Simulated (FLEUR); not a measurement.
# IrRu (P-6m2) in FLEUR: a series of runs

Runs on IrRu. Level: SCAN. Tasks: band structure, equation of state.

All numbers are computed with FLEUR MaX-R8.1 (later development tree); they aren't measurements. Logs are shortened: lines on timing, memory, paths and dates and some standing lists are left out, and cuts for length are marked.

## Step 1: Starting point

The structure is hexagonal, space group P-6m2 (No. 187). Conventional cell: a = 2.725 Å, b = 2.725 Å, c = 4.331 Å, α = 90.00°, β = 90.00°, γ = 120.00°. Around Ir (site symmetry -6m2) lie 6 Ru at 2.68 Å and 6 Ir at 2.72 Å. Ru (site symmetry -6m2) is surrounded by 6 Ir at 2.68 Å and 6 Ru at 2.72 Å.

The cell comes from a database or a generator and needn't be the stable form of this composition.

## Step 2: Band structure, SCAN

inp.xml reads:

```xml
<?xml version="1.0" encoding="UTF-8" standalone="no"?>
<fleurInput fleurInputVersion="0.39">
   <comment>
      IrRu                                                                                                
   </comment>
   <calculationSetup>
      <cutoffs Kmax="4.28" Gmax="13.3" GmaxXC="13.3" numbands="0"/>
      <scfLoop itmax="80" minDistance="0.0001" maxIterBroyd="30" imix="Anderson" alpha="0.05" precondParam="0.0" spinf="2.0" sdNocoIR="T"/>
      <coreElectrons ctail="F" frcor="F" kcrel="0" coretail_lmax="0"/>
      <xcFunctional name="LibXC" relativisticCorrections="F">
         <LibXCName exchange="mgga_x_scan" correlation="mgga_c_scan"/>
         <AuxGGA exchange="117" correlation="130"/>
      </xcFunctional>
      <magnetism jspins="1"/>
      <soc l_soc="F" theta="0.0" phi="0.0" spav="F"/>
      <expertModes spex="0" secvar="F"/>
      <geometryOptimization l_f="F" forcealpha="1.0" forcemix="BFGS" epsdisp="0.00001" epsforce="0.00001"/>
      <ldaU l_linMix="F" mixParam="0.05" spinf="1.0"/>
   </calculationSetup>
   <cell>
      <bzIntegration valenceElectrons="47.0" mode="hist" fermiSmearingEnergy="0.00183747">
         <kPointListSelection listName="default-1"/>
         <!-- k-points included here -->
         <xi:include xmlns:xi="http://www.w3.org/2001/XInclude" href="kpts.xml"> </xi:include>
      </bzIntegration>
      <!-- symmetry operations included here -->
[... 37 lines left out ...]
         </electronConfig>
         <energyParameters s="5" p="5" d="4" f="4"/>
         <lo type="SCLO" l="0" n="4" eDeriv="0"/>
         <lo type="SCLO" l="1" n="4" eDeriv="0"/>
         <lo type="SCLO" l="1" n="4" eDeriv="1"/>
         <lo type="SCLO" l="2" n="4" eDeriv="2"/>
         <lo type="SCLO" l="3" n="4" eDeriv="2"/>
      </species>
   </atomSpecies>
   <atomGroups>
      <atomGroup species="Iridium (Ir)">
         <relPos label="                   1">.0000000000 .0000000000 1.000/2.000</relPos>
         <force calculate="T" relaxXYZ="TTT"/>
      </atomGroup>
      <atomGroup species="Ruthenium (Ru)">
         <relPos label="                   2">-1.000/3.000 1.000/3.000 .0000000000</relPos>
         <force calculate="T" relaxXYZ="TTT"/>
      </atomGroup>
   </atomGroups>
   <output dos="F" band="F" slice="F">
      <checks vchk="F" cdinf="F"/>
      <bandDOS minEnergy="-.5*Htr" maxEnergy="0.5*Htr" sigma="0.015" storeEVData="T"/>
      <vacuumDOS vacdos="F" integ="F" star="F" nstars="0" locx1="0.0" locy1="0.0" locx2="0.0" locy2="0.0" nstm="0" tworkf="0.0"/>
      <unfoldingBand unfoldBand="F" supercellX="1" supercellY="1" supercellZ="1"/>
      <plotting iplot="0" polar="F">
         <plot TwoD="T" vec1="  1.0  0.0  0.0" vec2="  0.0  1.0  0.0" vec3="  0.0  0.0  1.0" zero="  0.0  0.0  0.0" file="plot"/>
      </plotting>
      <chargeDensitySlicing numkpt="0" minEigenval="0.0" maxEigenval="0.0" nnne="0" pallst="F"/>
      <specialOutput eonly="F"/>
      <moessbauerParams electricFieldGradient="T" isomerShift="T" coreHyperfine="T" valenceHyperfine="T"/>
      <magneticCircularDichroism mcd="F" energyLo="-10.0" energyUp="0.0"/>
   </output>
  <!-- We include the file relax.xml here to enable relaxations (see documentation) -->
  <xi:include xmlns:xi="http://www.w3.org/2001/XInclude" href="relax.xml"> <xi:fallback/> </xi:include>
</fleurInput>
```

crystal.txt reads:

```
IrRu
&input cartesian=F /
2.7249110840  0.0000000000  0.0000000000
-1.3624555420  2.3598422218  0.0000000000
0.0000000000  0.0000000000  4.3306976446
1.8897261246
1.0 1.0 1.0

2
77 0.0000000000  0.0000000000  0.5000000000
44 0.6666666667  0.3333333333  0.0000000000

&kpt div1=11 div2=11 div3=6 gamma=T /
```

inp.xml (bands) reads:

```
<?xml version="1.0" encoding="UTF-8" standalone="no"?>
<fleurInput fleurInputVersion="0.39">
   <comment>
      IrRu                                                                                                
   </comment>
   <calculationSetup>
      <cutoffs Kmax="4.28" Gmax="13.3" GmaxXC="13.3" numbands="0"/>
      <scfLoop itmax="80" minDistance="0.0001" maxIterBroyd="30" imix="Anderson" alpha="0.05" precondParam="0.0" spinf="2.0" sdNocoIR="T"/>
      <coreElectrons ctail="F" frcor="F" kcrel="0" coretail_lmax="0"/>
      <xcFunctional name="LibXC" relativisticCorrections="F">
         <LibXCName exchange="mgga_x_scan" correlation="mgga_c_scan"/>
         <AuxGGA exchange="117" correlation="130"/>
      </xcFunctional>
      <magnetism jspins="1"/>
      <soc l_soc="F" theta="0.0" phi="0.0" spav="F"/>
      <expertModes spex="0" secvar="F"/>
      <geometryOptimization l_f="F" forcealpha="1.0" forcemix="BFGS" epsdisp="0.00001" epsforce="0.00001"/>
      <ldaU l_linMix="F" mixParam="0.05" spinf="1.0"/>
   </calculationSetup>
   <cell>
      <bzIntegration valenceElectrons="47.0" mode="hist" fermiSmearingEnergy="0.00183747">
         <kPointListSelection listName="path-1"/>
         <!-- k-points included here -->
         <xi:include xmlns:xi="http://www.w3.org/2001/XInclude" href="kpts.xml"> </xi:include>
      </bzIntegration>
      <!-- symmetry operations included here -->
[... 37 lines left out ...]
         </electronConfig>
         <energyParameters s="5" p="5" d="4" f="4"/>
         <lo type="SCLO" l="0" n="4" eDeriv="0"/>
         <lo type="SCLO" l="1" n="4" eDeriv="0"/>
         <lo type="SCLO" l="1" n="4" eDeriv="1"/>
         <lo type="SCLO" l="2" n="4" eDeriv="2"/>
         <lo type="SCLO" l="3" n="4" eDeriv="2"/>
      </species>
   </atomSpecies>
   <atomGroups>
      <atomGroup species="Iridium (Ir)">
         <relPos label="                   1">.0000000000 .0000000000 1.000/2.000</relPos>
         <force calculate="T" relaxXYZ="TTT"/>
      </atomGroup>
      <atomGroup species="Ruthenium (Ru)">
         <relPos label="                   2">-1.000/3.000 1.000/3.000 .0000000000</relPos>
         <force calculate="T" relaxXYZ="TTT"/>
      </atomGroup>
   </atomGroups>
   <output dos="F" band="T" slice="F">
      <checks vchk="F" cdinf="F"/>
      <bandDOS minEnergy="-.5*Htr" maxEnergy="0.5*Htr" sigma="0.015" storeEVData="T"/>
      <vacuumDOS vacdos="F" integ="F" star="F" nstars="0" locx1="0.0" locy1="0.0" locx2="0.0" locy2="0.0" nstm="0" tworkf="0.0"/>
      <unfoldingBand unfoldBand="F" supercellX="1" supercellY="1" supercellZ="1"/>
      <plotting iplot="0" polar="F">
         <plot TwoD="T" vec1="  1.0  0.0  0.0" vec2="  0.0  1.0  0.0" vec3="  0.0  0.0  1.0" zero="  0.0  0.0  0.0" file="plot"/>
      </plotting>
      <chargeDensitySlicing numkpt="0" minEigenval="0.0" maxEigenval="0.0" nnne="0" pallst="F"/>
      <specialOutput eonly="F"/>
      <moessbauerParams electricFieldGradient="T" isomerShift="T" coreHyperfine="T" valenceHyperfine="T"/>
      <magneticCircularDichroism mcd="F" energyLo="-10.0" energyUp="0.0"/>
   </output>
  <!-- We include the file relax.xml here to enable relaxations (see documentation) -->
  <xi:include xmlns:xi="http://www.w3.org/2001/XInclude" href="relax.xml"> <xi:fallback/> </xi:include>
</fleurInput>
```

Potentials or basis: all-electron, FLAPW.

On the command line:

```bash
inpgen -f crystal.txt -profile fastHighL
# inp.xml edited to the form shown
fleur_MPI
fleur_MPI   # second run, on inp.xml (bands)
```

The log of the run:

```text
Welcome to FLEUR        (www.flapw.de)
      MaX-Release 8.1          (www.max-centre.eu)
 func_ids         267         263         267         263
 MetaGGA potential functional detected - V_tau will be computed
 Auxiliary Potential for radial basis: exchange=         117  correlation=         130
The functional 'SCAN exchange of Sun, Ruzsinszky, and Perdew' is an exchange functional, it belongs to the 'MGGA' family and is defined in the reference(s):
[1] J. Sun, A. Ruzsinszky, and J. P. Perdew.,  Phys. Rev. Lett. 115, 036402 (2015)
The functional 'SCAN correlation of Sun, Ruzsinszky, and Perdew' is a correlation functional, it belongs to the 'MGGA' family and is defined in the reference(s):
[1] J. Sun, A. Ruzsinszky, and J. P. Perdew.,  Phys. Rev. Lett. 115, 036402 (2015)
 Using same functional for VXC and EXC

 ========== k-point set info ==========
 Selected k-point list: default-1
 k-point list type: mesh
 11 x 11 x 6
 Number of k points: 64

 ------------Calculation Setup---------------------------
 Number of MPI-tasks      :            1
 Number of PE/node        :            1
 Number of OMP-threads    :            1
 Most efficient MPI parallelization for:
           1           2           4           8          16          32          64
 Additional eigenvalue parallelization possible
 Number of basis functions:          362
 Approximate size of matrices (H+S) per k-point:         0.004 GB
 --------------------------------------------------------
The functional 'Hammer, Hansen, and Norskov' is an exchange functional, it belongs to the 'GGA' family and is defined in the reference(s):
[1] B. Hammer, L. B. Hansen, and J. K. Nørskov.,  Phys. Rev. B 59, 7413 (1999)
The functional 'Perdew, Burke & Ernzerhof' is a correlation functional, it belongs to the 'GGA' family and is defined in the reference(s):
[1] J. P. Perdew, K. Burke, and M. Ernzerhof.,  Phys. Rev. Lett. 77, 3865 (1996)
[2] J. P. Perdew, K. Burke, and M. Ernzerhof.,  Phys. Rev. Lett. 78, 1396 (1997)
 Using same functional for VXC and EXC
 Using auxiliary GGA potential for the first iteration of MetaGGA calculation.
 Reset of history
 Reset of history
 Iteration:     1   Distance:      56.61287321 me/bohr^3
The functional 'Hammer, Hansen, and Norskov' is an exchange functional, it belongs to the 'GGA' family and is defined in the reference(s):
[1] B. Hammer, L. B. Hansen, and J. K. Nørskov.,  Phys. Rev. B 59, 7413 (1999)
The functional 'Perdew, Burke & Ernzerhof' is a correlation functional, it belongs to the 'GGA' family and is defined in the reference(s):
[1] J. P. Perdew, K. Burke, and M. Ernzerhof.,  Phys. Rev. Lett. 77, 3865 (1996)
[2] J. P. Perdew, K. Burke, and M. Ernzerhof.,  Phys. Rev. Lett. 78, 1396 (1997)
 Using same functional for VXC and EXC
 Iteration:     2   Distance:      52.48654256 me/bohr^3
The functional 'Hammer, Hansen, and Norskov' is an exchange functional, it belongs to the 'GGA' family and is defined in the reference(s):
[1] B. Hammer, L. B. Hansen, and J. K. Nørskov.,  Phys. Rev. B 59, 7413 (1999)
The functional 'Perdew, Burke & Ernzerhof' is a correlation functional, it belongs to the 'GGA' family and is defined in the reference(s):
[1] J. P. Perdew, K. Burke, and M. Ernzerhof.,  Phys. Rev. Lett. 77, 3865 (1996)
[2] J. P. Perdew, K. Burke, and M. Ernzerhof.,  Phys. Rev. Lett. 78, 1396 (1997)
 Using same functional for VXC and EXC
 Iteration:     3   Distance:      49.24878872 me/bohr^3
The functional 'Hammer, Hansen, and Norskov' is an exchange functional, it belongs to the 'GGA' family and is defined in the reference(s):
[1] B. Hammer, L. B. Hansen, and J. K. Nørskov.,  Phys. Rev. B 59, 7413 (1999)
The functional 'Perdew, Burke & Ernzerhof' is a correlation functional, it belongs to the 'GGA' family and is defined in the reference(s):
[1] J. P. Perdew, K. Burke, and M. Ernzerhof.,  Phys. Rev. Lett. 77, 3865 (1996)
[2] J. P. Perdew, K. Burke, and M. Ernzerhof.,  Phys. Rev. Lett. 78, 1396 (1997)
 Using same functional for VXC and EXC
 Iteration:     4   Distance:      33.16454480 me/bohr^3
The functional 'Hammer, Hansen, and Norskov' is an exchange functional, it belongs to the 'GGA' family and is defined in the reference(s):
[1] B. Hammer, L. B. Hansen, and J. K. Nørskov.,  Phys. Rev. B 59, 7413 (1999)
The functional 'Perdew, Burke & Ernzerhof' is a correlation functional, it belongs to the 'GGA' family and is defined in the reference(s):
[1] J. P. Perdew, K. Burke, and M. Ernzerhof.,  Phys. Rev. Lett. 77, 3865 (1996)
[2] J. P. Perdew, K. Burke, and M. Ernzerhof.,  Phys. Rev. Lett. 78, 1396 (1997)
 Using same functional for VXC and EXC
 Iteration:     5   Distance:      21.53860095 me/bohr^3
The functional 'Hammer, Hansen, and Norskov' is an exchange functional, it belongs to the 'GGA' family and is defined in the reference(s):
[1] B. Hammer, L. B. Hansen, and J. K. Nørskov.,  Phys. Rev. B 59, 7413 (1999)
The functional 'Perdew, Burke & Ernzerhof' is a correlation functional, it belongs to the 'GGA' family and is defined in the reference(s):
[1] J. P. Perdew, K. Burke, and M. Ernzerhof.,  Phys. Rev. Lett. 77, 3865 (1996)
[2] J. P. Perdew, K. Burke, and M. Ernzerhof.,  Phys. Rev. Lett. 78, 1396 (1997)
 Using same functional for VXC and EXC
 Iteration:     6   Distance:       7.43627433 me/bohr^3
The functional 'Hammer, Hansen, and Norskov' is an exchange functional, it belongs to the 'GGA' family and is defined in the reference(s):
[1] B. Hammer, L. B. Hansen, and J. K. Nørskov.,  Phys. Rev. B 59, 7413 (1999)
The functional 'Perdew, Burke & Ernzerhof' is a correlation functional, it belongs to the 'GGA' family and is defined in the reference(s):
[1] J. P. Perdew, K. Burke, and M. Ernzerhof.,  Phys. Rev. Lett. 77, 3865 (1996)
[2] J. P. Perdew, K. Burke, and M. Ernzerhof.,  Phys. Rev. Lett. 78, 1396 (1997)
 Using same functional for VXC and EXC
[... 61 lines left out ...]
[2] J. P. Perdew, K. Burke, and M. Ernzerhof.,  Phys. Rev. Lett. 78, 1396 (1997)
 Using same functional for VXC and EXC
 Iteration:    16   Distance:       0.00208996 me/bohr^3
The functional 'Hammer, Hansen, and Norskov' is an exchange functional, it belongs to the 'GGA' family and is defined in the reference(s):
[1] B. Hammer, L. B. Hansen, and J. K. Nørskov.,  Phys. Rev. B 59, 7413 (1999)
The functional 'Perdew, Burke & Ernzerhof' is a correlation functional, it belongs to the 'GGA' family and is defined in the reference(s):
[1] J. P. Perdew, K. Burke, and M. Ernzerhof.,  Phys. Rev. Lett. 77, 3865 (1996)
[2] J. P. Perdew, K. Burke, and M. Ernzerhof.,  Phys. Rev. Lett. 78, 1396 (1997)
 Using same functional for VXC and EXC
 Iteration:    17   Distance:       0.00044522 me/bohr^3
The functional 'Hammer, Hansen, and Norskov' is an exchange functional, it belongs to the 'GGA' family and is defined in the reference(s):
[1] B. Hammer, L. B. Hansen, and J. K. Nørskov.,  Phys. Rev. B 59, 7413 (1999)
The functional 'Perdew, Burke & Ernzerhof' is a correlation functional, it belongs to the 'GGA' family and is defined in the reference(s):
[1] J. P. Perdew, K. Burke, and M. Ernzerhof.,  Phys. Rev. Lett. 77, 3865 (1996)
[2] J. P. Perdew, K. Burke, and M. Ernzerhof.,  Phys. Rev. Lett. 78, 1396 (1997)
 Using same functional for VXC and EXC
 Iteration:    18   Distance:       0.00038689 me/bohr^3
The functional 'Hammer, Hansen, and Norskov' is an exchange functional, it belongs to the 'GGA' family and is defined in the reference(s):
[1] B. Hammer, L. B. Hansen, and J. K. Nørskov.,  Phys. Rev. B 59, 7413 (1999)
The functional 'Perdew, Burke & Ernzerhof' is a correlation functional, it belongs to the 'GGA' family and is defined in the reference(s):
[1] J. P. Perdew, K. Burke, and M. Ernzerhof.,  Phys. Rev. Lett. 77, 3865 (1996)
[2] J. P. Perdew, K. Burke, and M. Ernzerhof.,  Phys. Rev. Lett. 78, 1396 (1997)
 Using same functional for VXC and EXC
 Iteration:    19   Distance:       0.00015742 me/bohr^3
The functional 'Hammer, Hansen, and Norskov' is an exchange functional, it belongs to the 'GGA' family and is defined in the reference(s):
[1] B. Hammer, L. B. Hansen, and J. K. Nørskov.,  Phys. Rev. B 59, 7413 (1999)
The functional 'Perdew, Burke & Ernzerhof' is a correlation functional, it belongs to the 'GGA' family and is defined in the reference(s):
[1] J. P. Perdew, K. Burke, and M. Ernzerhof.,  Phys. Rev. Lett. 77, 3865 (1996)
[2] J. P. Perdew, K. Burke, and M. Ernzerhof.,  Phys. Rev. Lett. 78, 1396 (1997)
 Using same functional for VXC and EXC
 Iteration:    20   Distance:       0.00003023 me/bohr^3

 ********************************************************************
 Run finished successfully
 Stop message:
   all done
 ********************************************************************
```

Wall time 96 s (1 thread of Arm Neoverse V2, shared host); peak memory 0.11 GiB.

What came out:

| Item | Value |
| --- | --- |
| Free energy | -609256.4734 eV |
| Band gap along the path | none (metal or under the smearing width) |
| Valence electrons inside the program's atomic spheres | Ir 29.14; Ru 13.98 (radii Ir 2.4, Ru 2.29 bohr) |

Levels at the corners of the path, in eV from the Fermi level:
```
point  band 19  band 20  band 21  band 22  band 23  band 24  band 25  band 26  band 27  band 28
    Γ    -3.82    -3.33    -2.55    -2.55    -2.26    -2.26    -0.08     0.67     0.67     9.04
    M    -4.01    -3.10    -3.06    -2.45     0.91     1.45     1.46     3.38     5.05     9.53
    K    -4.97    -4.33    -3.54    -1.88     0.47     0.49     0.91     4.49     6.48     6.73
    Γ    -3.82    -3.33    -2.55    -2.55    -2.26    -2.26    -0.08     0.67     0.67     9.04
    A    -4.12    -4.12    -3.56    -3.38    -3.38    -0.21    -0.21     0.06     0.06    14.17
    L    -5.26    -2.23    -1.54    -0.80    -0.27     1.10     1.38     2.26     2.82     7.82
    H    -5.25    -4.40    -3.31    -2.08    -1.85     0.57     0.78     7.65     7.79     7.82
    A    -4.12    -4.12    -3.56    -3.38    -3.38    -0.21    -0.21     0.06     0.06    14.17
    L    -5.26    -2.23    -1.54    -0.80    -0.27     1.10     1.38     2.26     2.82     7.82
    M    -4.01    -3.10    -3.06    -2.45     0.91     1.45     1.46     3.38     5.05     9.53
    K    -4.97    -4.33    -3.54    -1.88     0.47     0.49     0.91     4.49     6.48     6.73
    H    -5.25    -4.40    -3.31    -2.08    -1.85     0.57     0.78     7.65     7.79     7.82
```

Core levels (eV from the Fermi level):
| atom | levels |
| --- | --- |
| 1 Ir | 1s1/2 -76019.6, 2s1/2 -13284.4, 2p1/2 -12722.6, 2p3/2 -11094.9, 3s1/2 -3103.2, 3p1/2 -2852.1, 3p3/2 -2495.6, 4s1/2 -658.2, 3d3/2 -2077.6, 3d5/2 -2000.5, 4p1/2 -552.3, 4p3/2 -468.0, 4d3/2 -294.7, 4d5/2 -279.1 |
| 2 Ru | 1s1/2 -21924.8, 2s1/2 -3149.4, 2p1/2 -2909.4, 2p3/2 -2778.5, 3s1/2 -552.4, 3p1/2 -459.4, 3p3/2 -437.1, 3d3/2 -272.7, 3d5/2 -268.4 |

Caveat: the meta-GGA is that of a development version, with a GGA for the radial functions and cores and without core tails; spin-orbit coupling is left out, which moves the levels of the heavy elements.

[end of part 1 of 2]
